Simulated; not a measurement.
# CaFeO2: properties at the relaxed cell, part 2 of 2

Aim: for CaFeO2, relax it again with other functionals.

DFT PBE, scalar-relativistic, plane waves, PAW. Earlier steps stand in the parts before. Steps at another level of theory say so in their titles or inputs.

**3. The cell under PBE+D3(BJ)**

Input file input.yaml:

```yaml
crystal:
  lattice:
    - [3.8407979932, 0.0, 0.0]
    - [0.0, 3.8407979932, 0.0]
    - [0.0, 0.0, 3.2247020681]
  atoms:
    - { symbol: Ca, position: [0.5, 0.5, 0.5] }
    - { symbol: Fe, position: [0.0, 0.0, 0.0], spin: 2.82 }
    - { symbol: O, position: [0.5, 0.0, 0.0], spin: 0.14 }
    - { symbol: O, position: [0.0, 0.5, 0.0], spin: 0.14 }
basis:
  ecutwfc: 420
kpoints:
  mp_grid: { grid: [12, 12, 12] }
hamiltonian:
  xc: pbe
  dispersion: d3bj
scf:
  occupations: { method: gaussian, width: 0.1 }
output:
  forces: true
  stress: true
  eigenvalues: true
  populations: true
magnetization:
  spin_polarized: true
relax:
  adjacent_minimum: "off"
  f_tol: 0.005
  max_steps: 50
  cell: { stress_tol: 0.05 }
```

On the command line:

```
dft run input.yaml --threads 1 --pin off --max-ram 2560MiB --backend cpu --events-out ev --progress --plain --runs-dir out
```

Standard output:

```text
Warning: RAYON_NUM_THREADS=1 ignored (pool sized by the plan → 1); use --threads N
Engine: dft, aarch64-unknown-linux-gnu
Pseudopotentials: kind: paw
Pseudopotential: Ca, paw, valence charge 10, recommended cutoff 420 eV (normal), Ca.paw
Pseudopotential: Fe, paw, valence charge 16, recommended cutoff 420 eV (normal), Fe.paw
Pseudopotential: O, paw, valence charge 6, recommended cutoff 420 eV (normal), O.paw
Functional definition: PBE
  parameter kappa = 0.804
  parameter beta = 0.06672455060314922
  exchange = pbe_x(kappa = kappa, mu = beta*pi^2/3)
  correlation = pbe_c(beta = beta)
Crystal: 4 atoms, lattice volume = 47.570 Å³
Basis set: ecut = 420 eV, 939 PW (Γ), exchange–correlation on 54×54×48 points (8 copies of the dense FFT grid, shifted against one another)
Bands: 25, of which v1, the nominal top of the filled ones, is band 19 counted from 1 (18 counted from 0)
Symmetry: 16 space group operations
Space group: P4/mmm (ITA 123), of the structure as read, at distance tolerance 3.6e-5 Å
Magnetic group: BNS 123.339 (UNI 999), of the structure as read, at distance tolerance 3.6e-5 Å
k-points: 196 of 1728
Non-local potential: Ca, projectors of the file, l = 0: 3, l = 1: 2, l = 2: 2
Non-local potential: Fe, projectors of the file, l = 0: 3, l = 1: 2, l = 2: 3, l = 3: 1
Non-local potential: O, projectors of the file, l = 0: 2, l = 1: 2, l = 2: 1
PAW form: soft (Blöchl's): semilocal exchange-correlation on the pseudo side does not see the compensation charge
PAW one-centre angular grid: Ca, 110 points (default); XC on 64 Gauss nodes
PAW one-centre angular grid: Fe, 590 points (default); XC on 64 Gauss nodes
PAW one-centre angular grid: O, 110 points (default); XC on 64 Gauss nodes
Initial density: superposition of atomic densities (chi_scale 0.1, normalization cell, long waves kept (reshape's long-wave potential 0.00 eV rms))
Starting moments: Σ|m| = 3.1 μB on 3 of 4 sites
Initial wavefunctions: pseudopotential atomic-orbital guess
Functional: x = pbe(κ = 0.804, μ = 0.2195149727645171), c = pbe(β = 0.06672455060314922)
SCF iter   1: F=—  HF=-7434.772720 eV  |F-HF|=—  |Δ(HF+E_count)|=         —  Δρ=6.98e-2 (↑6.98e-2 ↓5.88e-2)  dr2=6.79e0  dr2_m=1.75e-1  M=2.907 μB ∫|m|=3.087 μB  β_m=0.30  ethr=3.10e-3  ⟨swp⟩=7.5  Hψ=50083  notcnv=0
Mixer restart at iter 1: flushing history
preconditioner: auto → Kerker (q_TF=auto, 2.628 Å⁻¹)  [metal: Δε(μ)=0.012 eV  Ē_g=12.501 eV  σ=0.100 eV  W_gap=0.07  n_scr=18 (ndim 8)  ℏωp=28.5 eV  f_vac=0.000  D(μ)=1.75/eV (n_scr^D=18)]
spin=Collinear: Kerker preconditioning applied to the charge; magnetization (m = ρ↑ − ρ↓) channel mixes plain (no charge-response kernel on spin).
SCF iter   2: F=—  HF=-7433.852444 eV  |F-HF|=—  |Δ(HF+E_count)|=   9.20e-1  Δρ=3.30e-2 (↑3.30e-2 ↓3.06e-2)  dr2=1.72e0  dr2_m=6.98e-2  M=2.888 μB ∫|m|=3.089 μB  β_m=0.42  ethr=3.10e-3  ⟨swp⟩=2.8  Hψ=19661  notcnv=0  defer=515
SCF iter   3: F=—  HF=-7435.033180 eV  |F-HF|=—  |Δ(HF+E_count)|=    1.18e0  Δρ=1.44e-2 (↑1.44e-2 ↓1.28e-2)  dr2=2.20e-1  dr2_m=1.54e-2  M=2.894 μB ∫|m|=3.114 μB  β_m=0.67  ethr=3.10e-3  ⟨swp⟩=3.2  Hψ=19844  notcnv=0  defer=528
SCF iter   4: F=—  HF=-7436.128814 eV  |F-HF|=—  |Δ(HF+E_count)|=         —  Δρ=1.24e-2 (↑5.60e-3 ↓1.24e-2)  dr2=9.98e-2  dr2_m=1.08e-2  M=2.958 μB ∫|m|=3.198 μB  β_m=0.67  ethr=5.79e-4  ⟨swp⟩=2.1  Hψ=19977  notcnv=0  defer=529
Mixer restart at iter 4: flushing history
SCF iter   5: F=—  HF=-7436.181512 eV  |F-HF|=—  |Δ(HF+E_count)|=   5.27e-2  Δρ=8.89e-3 (↑8.89e-3 ↓4.14e-3)  dr2=3.05e-2  dr2_m=1.25e-2  M=3.004 μB ∫|m|=3.235 μB  β_m=0.69  ethr=2.63e-4  ⟨swp⟩=2.1  Hψ=18754  notcnv=0  defer=527
SCF iter   6: F=—  HF=-7436.178632 eV  |F-HF|=—  |Δ(HF+E_count)|=   2.88e-3  Δρ=4.80e-3 (↑2.10e-3 ↓4.80e-3)  dr2=1.87e-2  dr2_m=1.60e-3  M=3.000 μB ∫|m|=3.242 μB  β_m=0.75  ethr=8.01e-5  ⟨swp⟩=2.1  Hψ=21470  notcnv=0  defer=513
SCF iter   7: F=—  HF=-7436.175958 eV  |F-HF|=—  |Δ(HF+E_count)|=   2.67e-3  Δρ=1.62e-3 (↑7.74e-4 ↓1.62e-3)  dr2=1.36e-3  dr2_m=3.20e-4  M=3.013 μB ∫|m|=3.257 μB  β_m=0.88  ethr=4.92e-5  ⟨swp⟩=2.0  Hψ=16271  notcnv=0  defer=515
SCF iter   8: F=—  HF=-7436.177627 eV  |F-HF|=—  |Δ(HF+E_count)|=   1.67e-3  Δρ=4.16e-4 (↑3.00e-4 ↓4.16e-4)  dr2=3.47e-4  dr2_m=8.33e-6  M=3.005 μB ∫|m|=3.248 μB  β_m=0.94  ethr=3.57e-6  ⟨swp⟩=2.1  Hψ=15674  notcnv=0  defer=513
SCF iter   9: F=—  HF=-7436.177626 eV  |F-HF|=—  |Δ(HF+E_count)|=   8.51e-7  Δρ=1.42e-4 (↑1.42e-4 ↓8.02e-5)  dr2=1.58e-5  dr2_m=2.49e-6  M=3.002 μB ∫|m|=3.246 μB  β_m=0.97  ethr=9.13e-7  ⟨swp⟩=2.5  Hψ=14609  notcnv=0  defer=513
SCF iter  10: F=—  HF=-7436.177510 eV  |F-HF|=—  |Δ(HF+E_count)|=   1.16e-4  Δρ=1.02e-4 (↑6.57e-5 ↓1.02e-4)  dr2=1.07e-5  dr2_m=2.10e-7  M=3.002 μB ∫|m|=3.246 μB  β_m=0.98  ethr=4.17e-8  ⟨swp⟩=2.0  Hψ=15781  notcnv=0  defer=513
SCF iter  11: F=—  HF=-7436.177510 eV  |F-HF|=—  |Δ(HF+E_count)|=   3.70e-7  Δρ=1.96e-5 (↑1.75e-5 ↓1.96e-5)  dr2=6.22e-7  dr2_m=5.90e-9  M=3.002 μB ∫|m|=3.246 μB  β_m=0.99  ethr=2.81e-8  ⟨swp⟩=2.0  Hψ=13380  notcnv=0  defer=513
SCF iter  12: F=—  HF=-7436.177510 eV  |F-HF|=—  |Δ(HF+E_count)|=   1.32e-7  Δρ=1.62e-5 (↑1.62e-5 ↓8.48e-6)  dr2=1.49e-7  dr2_m=2.31e-8  M=3.002 μB ∫|m|=3.246 μB  β_m=0.99  ethr=1.64e-9  ⟨swp⟩=2.0  Hψ=14247  notcnv=0  defer=513
SCF iter  13: F=-7436.177510 eV  HF=-7436.177510 eV  |F-HF|=1.35e-9  |Δ(HF+E_count)|=   3.50e-8  Δρ=3.25e-6 (↑1.48e-6 ↓3.25e-6)  dr2=6.38e-9  dr2_m=1.11e-9  M=3.002 μB ∫|m|=3.246 μB  ethr=2.63e-10  ⟨swp⟩=5.8  Hψ=41631  notcnv=0
SCF 1 converged in 13 iterations: F = -7436.177510 eV  dr2 = 6.38e-9
relax step   1: F+E_penalty+E_count = -7436.17750992 eV  Δ(F+E_penalty+E_count) = +0.000e0 eV  max|allowed force component| = 6.863e-29 eV/Å  Δτ_max = 0.0000 Å  P = -3.257 GPa  Ω = 47.570 Å³  (13 SCF iters, dr2 threshold 1.00e-7 eV, accepted)
[... 18 lines left out ...]
relax step   2: F+E_penalty+E_count = -7436.19396812 eV  Δ(F+E_penalty+E_count) = -1.646e-2 eV  max|allowed force component| = 3.205e-30 eV/Å  Δτ_max = 0.0000 Å  P = -0.264 GPa  Ω = 46.114 Å³  energy of the carried Pulay correction = +4.991e-3 eV  (9 SCF iters, dr2 threshold 4.00e-7 eV, accepted)
[... 13 lines left out ...]
relax step   3: F+E_penalty+E_count = -7436.19628486 eV  Δ(F+E_penalty+E_count) = -2.317e-3 eV  max|allowed force component| = 2.584e-29 eV/Å  Δτ_max = 0.0000 Å  P = -0.206 GPa  Ω = 46.247 Å³  energy of the carried Pulay correction = +4.556e-3 eV  (8 SCF iters, dr2 threshold 4.00e-7 eV, accepted)
[... 12 lines left out ...]
relax step   4: F+E_penalty+E_count = -7436.19656840 eV  Δ(F+E_penalty+E_count) = -2.835e-4 eV  max|allowed force component| = 2.662e-30 eV/Å  Δτ_max = 0.0000 Å  P = -0.021 GPa  Ω = 46.193 Å³  energy of the carried Pulay correction = +4.751e-3 eV  (8 SCF iters, dr2 threshold 2.46e-7 eV, accepted)
[... 14 lines left out ...]
relax step   5: F+E_penalty+E_count = -7436.19258390 eV  Δ(F+E_penalty+E_count) = +3.985e-3 eV  max|allowed force component| = 5.621e-30 eV/Å  Δτ_max = 0.0000 Å  P = -0.168 GPa  Ω = 46.193 Å³  stress off target by 1.86e-1 GPa  SCF on the basis re-selected at this cell (its energy is not comparable with the rows above)  (10 SCF iters)
[... 13 lines left out ...]
relax step   6: F+E_penalty+E_count = -7436.19286650 eV  Δ(F+E_penalty+E_count) = -2.826e-4 eV  max|allowed force component| = 3.895e-30 eV/Å  Δτ_max = 0.0000 Å  P = -0.004 GPa  Ω = 46.123 Å³  energy of the carried Pulay correction = +2.441e-4 eV  (8 SCF iters, dr2 threshold 8.60e-8 eV, accepted)
[... 13 lines left out ...]
relax step   7: F+E_penalty+E_count = -7436.19259092 eV  Δ(F+E_penalty+E_count) = +2.756e-4 eV  max|allowed force component| = 1.326e-29 eV/Å  Δτ_max = 0.0000 Å  P = -0.008 GPa  Ω = 46.123 Å³  stress off target by 9.13e-3 GPa  SCF on the basis re-selected at this cell (its energy is not comparable with the rows above)  (9 SCF iters)
basis re-selected at this cell: Δ(F+E_penalty+E_count) = +2.756e-4 eV, ΔP = -0.005 GPa vs the last step (what re-selecting the basis moved, of the pressure what is left beyond the Pulay correction that the steps carried, after the strain that the cell walked since its last selection, with what the two solves' SCF thresholds leave and, on support functions, any second-order correction that the steps lacked; it is no measure of the basis error at this ecutwfc). This SCF's stress stands 9.13e-3 GPa from its target on what of the cell is left free (relax.cell.stress_tol is 5.00e-2 GPa) and its largest allowed force component is 1.33e-29 eV/Å (relax.f_tol is 5.00e-3 eV/Å): within both
SCF converged after 9 iterations
Magnetization: 2.9274 μB (20.4637 up, 17.5363 down)
Absolute magnetization: 3.1659 μB (∫|ρ↑−ρ↓|, with the PAW one-centre terms)
Spin contamination: 0.0650 ħ² per cell (⟨S²⟩ above its minimum at these occupations)
Per-site moments (μB) at R_I (Å): [(-0.01568536584438906, 1.0229482369079632), (2.4954513274915566, 0.7867135032811647), (0.12443110249441687, 0.7867135032811647), (0.12443110249441681, 0.7867135032811647)]
Free energy (F): -7436.192591 eV
Harris-Foulkes:  -7436.192591 eV  (|F-HF|=2.27e-11)
Internal energy: -7436.182316 eV  (E = F + TS)
E sigma→0 (E₀):  -7436.187454 eV
Entropy (-TS):   -0.010275 eV (-2.569 meV/atom)
Fermi energy:    12.327814 eV
--- Per-component energies (eV) ---
  E_band       = -386.878278
  E_kinetic    = 977.877297
  E_local      = -3901.227011  (includes V_loc(G=0)·N_el)
  E_nonlocal   = 382.459624
  E_hartree    = 1550.588685
  E_xc         = -403.235014
  E_vxc        = -512.116333  (∫ρ·V_xc dr)
  E_paw        = -2541.470362  (= ΣΔE_a)
  E_vpaw       = -435.054981  (= ΣTr[D̂ρ^β])
  E_aug_tail   = 0.006048  (compensation charges beyond the density's cutoff)
  E_ewald      = -3500.213222
  E_disp       = -0.968362  (pairwise vdW)
  E_smearing   = -0.010275  (= −TS)
  E_closure    = 0.000000  (closes the sum)
  Σ components = -7436.192591   (vs F -7436.192591, Δ=0.00e0)
--- Forces (eV/Å), atoms counted from 1 ---
  atom   1  Ca    -0.00000000    -0.00000000     0.00000000
  atom   2  Fe     0.00000000     0.00000000     0.00000000
  atom   3  O     -0.00000000     0.00000000     0.00000000
  atom   4  O      0.00000000    -0.00000000     0.00000000
  max |Σ_I F_I| component: 1.64e-29 eV/Å
--- Stress (GPa, compression-positive) ---
       -0.007809      -0.000000      -0.000000
       -0.000000      -0.007809      -0.000000
       -0.000000       0.000000      -0.009129
  P = ⅓ Tr σ = -0.0082 GPa (-0.082 kbar)
--- Band table (eV; the first three rows and the last of 392) ---
  k-point 0 ↑: bands = ["-76.9561", "-43.2492", "-43.2492", "-42.5121", "-27.9007", "-8.9322", "-8.9322", "-8.7477", "-7.6743", "-6.5774", "6.5757", "6.5757", "8.3732", "8.7017", "8.7544", "9.1644", "9.2289", "9.2289", "9.5396", "9.5396", "10.4327", "13.8112", "15.4188", "16.7798", "17.4680"]
  k-point 1 ↑: bands = ["-76.9560", "-43.2492", "-43.2492", "-42.5131", "-27.8959", "-8.9251", "-8.9251", "-8.8954", "-7.5335", "-6.5644", "6.5576", "6.5576", "7.9499", "8.7624", "9.0223", "9.0555", "9.1935", "9.1935", "9.5244", "9.5244", "10.4367", "13.9491", "15.5936", "16.9489", "17.4797"]
  k-point 2 ↑: bands = ["-76.9558", "-43.2489", "-43.2489", "-42.5159", "-27.8827", "-9.1980", "-8.9058", "-8.9058", "-7.2483", "-6.5287", "6.5045", "6.5045", "7.3560", "8.6632", "8.7843", "9.1122", "9.1122", "9.4754", "9.4754", "9.4800", "10.4446", "14.3237", "16.1037", "17.3840", "17.5122"]
  k-point 195 ↓: bands = ["-73.7907", "-40.0686", "-40.0686", "-39.6435", "-27.8290", "-9.3391", "-8.9913", "-8.9913", "-6.3866", "-6.3866", "4.9473", "6.2392", "6.4188", "7.2275", "7.2275", "10.1505", "12.4091", "13.2953", "13.2953", "13.3845", "13.6248", "16.6384", "17.1612", "17.1612", "18.2599"]
--- Relaxed structure (5 steps of the walk, 5 accepted, 2 SCFs on fresh bases) ---
  F+E_penalty+E_count = -7436.19259092 eV   max|allowed force component| = 1.326e-29 eV/Å   (the final SCF, on the basis selected at the relaxed cell)
  cell:  # Å, volume = 46.1235 Å³
    - [3.8143685007571624, -1.6842441884920134e-33, -2.143583512626199e-33]
    - [-1.7863195938551656e-33, 3.8143685007571624, -8.421220942460067e-34]
    - [-1.5426299129687477e-33, -7.07038710110676e-34, 3.1701267096994203]
  atoms:
    - { symbol: Ca, position: [0.5, 0.5, 0.5] }
    - { symbol: Fe, position: [-1.3241916502741757e-34, 1.8488153469719624e-34, 8.369199457992215e-35] }
    - { symbol: O, position: [0.5, 1.2327884084232327e-34, 3.557429222115335e-35] }
    - { symbol: O, position: [-5.468738747743426e-35, 0.5, 1.0980678395099938e-34] }
--- Löwdin populations: 4 sites ---
  site symbol       q [e]    m [muB]
     0     Ca      8.3382    -0.0074
     1     Fe     15.2121     2.6402
     2      O      6.9979     0.1811
     3      O      6.9979     0.1811
  spilling = 0.011946 (of n_electrons = 38.000000)
```

Run time: 4 min. Hardware: 1 thread of Arm Neoverse V1, shared host; peak memory 0.61 GiB.

Step by step:

```csv
step,E - E(step 1) (eV/cell),largest force component (eV/Å),pressure (GPa),volume (Å³)
1,0.0000,0.0000,-3.26,47.57
2,-0.0165,0.0000,-0.26,46.11
3,-0.0188,0.0000,-0.21,46.25
4,-0.0191,0.0000,-0.02,46.19
5,-0.0151,0.0000,-0.17,46.19
6,-0.0154,0.0000,0.00,46.12
7,-0.0151,0.0000,-0.01,46.12
```

Step 1 is the start. Steps 5, 7 each repeat the geometry before them on a plane-wave basis chosen anew, so the energy can jump there without any move.

|  | before | after | change |
| --- | --- | --- | --- |
| a (Å) | 3.841 | 3.814 | -0.7 % |
| b (Å) | 3.841 | 3.814 | -0.7 % |
| c (Å) | 3.225 | 3.170 | -1.7 % |
| volume (Å³/atom) | 11.89 | 11.53 | -3.0 % |
| shortest distance (Å) | 1.920 | 1.907 | -0.7 % |
| space group (0.01 Å) | P4/mmm | P4/mmm | same |

The run keeps the 16 symmetry operations of the start, so it could not have lowered the symmetry.

By site:

```tsv
atom	moment in the atom's sphere (μB)	Löwdin electrons
Ca1	-0.02	8.34
Fe2	2.50	15.21
O3	0.12	7.00
O4	0.12	7.00
```

The Löwdin counts miss 0.45 of the 38 electrons, which the atomic orbitals do not span, so they are no charges.

**4. Changing settings: occupations.method tetrahedron_uncorrected, width left out**

Input file input.yaml:

```yaml
crystal:
  lattice:
    - [3.8143685008, 0.0, 0.0]
    - [0.0, 3.8143685008, 0.0]
    - [0.0, 0.0, 3.1701267097]
  atoms:
    - { symbol: Ca, position: [0.5, 0.5, 0.5] }
    - { symbol: Fe, position: [0.0, 0.0, 0.0], spin: 2.82 }
    - { symbol: O, position: [0.5, 0.0, 0.0], spin: 0.14 }
    - { symbol: O, position: [0.0, 0.5, 0.0], spin: 0.14 }
basis:
  ecutwfc: 420
kpoints:
  mp_grid: { grid: [12, 12, 12] }
hamiltonian:
  xc: pbe
  dispersion: d3bj
scf:
  occupations: { method: tetrahedron_uncorrected }
output:
  forces: true
  eigenvalues: true
  stress: true
magnetization:
  spin_polarized: true
```

On the command line:

```
dft run input.yaml --threads 1 --pin off --max-ram 2560MiB --backend cpu --events-out ev --progress --plain --runs-dir out
```

Standard output (excerpt; [...] marks lines left out):

```text
Warning: RAYON_NUM_THREADS=1 ignored (pool sized by the plan → 1); use --threads N
[...]
[... 5 set-up lines as earlier in the session ...]
[...]
Crystal: 4 atoms, lattice volume = 46.123 Å³
Basis set: ecut = 420 eV, 907 PW (Γ), exchange–correlation on 54×54×48 points (8 copies of the dense FFT grid, shifted against one another)
Bands: 25, of which v1, the nominal top of the filled ones, is band 19 counted from 1 (18 counted from 0)
[... 2 set-up lines as earlier in the session ...]
[...]
Absolute magnetization: 3.1604 μB (∫|ρ↑−ρ↓|, with the PAW one-centre terms)
Spin contamination: 0.0659 ħ² per cell (⟨S²⟩ above its minimum at these occupations)
Per-site moments (μB) at R_I (Å): [(-0.015900123497041774, 1.0229482369148346), (2.4900417687512553, 0.7867135032900001), (0.12491682946246137, 0.7867135032900001), (0.12491682946246185, 0.7867135032900001)]
Free energy (F): -7436.166548 eV
[...]
E sigma→0 (E₀):  -7436.166548 eV
Entropy (-TS):   -0.000020 eV (-0.005 meV/atom)
Fermi energy:    12.331850 eV
[...]
--- Forces (eV/Å), atoms counted from 1 ---
  atom   1  Ca     0.00000000    -0.00000000    -0.00000000
  atom   2  Fe     0.00000000     0.00000000     0.00000000
  atom   3  O     -0.00000000    -0.00000000    -0.00000000
  atom   4  O      0.00000000     0.00000000     0.00000000
[...]
--- Stress (GPa, compression-positive) ---
       -0.026931       0.000000       0.000000
        0.000000      -0.026931       0.000000
        0.000000       0.000000       0.003524
  P = ⅓ Tr σ = -0.0168 GPa (-0.168 kbar)
--- Band table (eV; the first three rows and the last of 392) ---
[... band rows left out ...]
[...]
```

Wall time 57 s (1 thread of Arm Neoverse V1, shared host); peak memory 0.57 GiB.

```tsv
run	ending	energy change	pressure (GPa)	gap (eV)	abs. moment (μB)	force (eV/Å)	cycles	time
step 3	converged	0	0.0	0.00	3.17	0.00	-	4 min
variant	converged	+5.2 meV/atom (σ→0)	0.0	0.00	3.16	0.00	19	57 s
```

Changing the smearing moves the energy by +5.2 meV/atom (σ→0 values).

**5. Relaxed cells side by side**

Lengths are those of the vectors of the cell that was run.

```tsv
functional	a (Å)	b (Å)	c (Å)	volume (Å³/atom)	against the listed cell	gap on the mesh (eV)
PBE	3.841	3.841	3.225	11.89	-6.3 %	0.00
LDA	3.698	3.698	3.131	10.71	-15.7 %	0.00
PBE+D3(BJ)	3.814	3.814	3.170	11.53	-9.2 %	0.00
```

**6. Summary of results**

This closing draws on all 2 parts.

| quantity | value |
| --- | --- |
| step 4, run with occupations.method tetrahedron_uncorrected, width left out (against step 3) | +5.2 meV/atom |

What this shows: The volumes rise in the order LDA, PBE+D3(BJ), PBE, over 11.1 %. PBE comes nearest to the reported cell (-6.3 %). With one magnetic atom in the cell only ferromagnetic order fits, and no U was applied, so an antiferromagnetic state was not tested. Without a U such compounds often come out metallic though many are antiferromagnetic insulators.
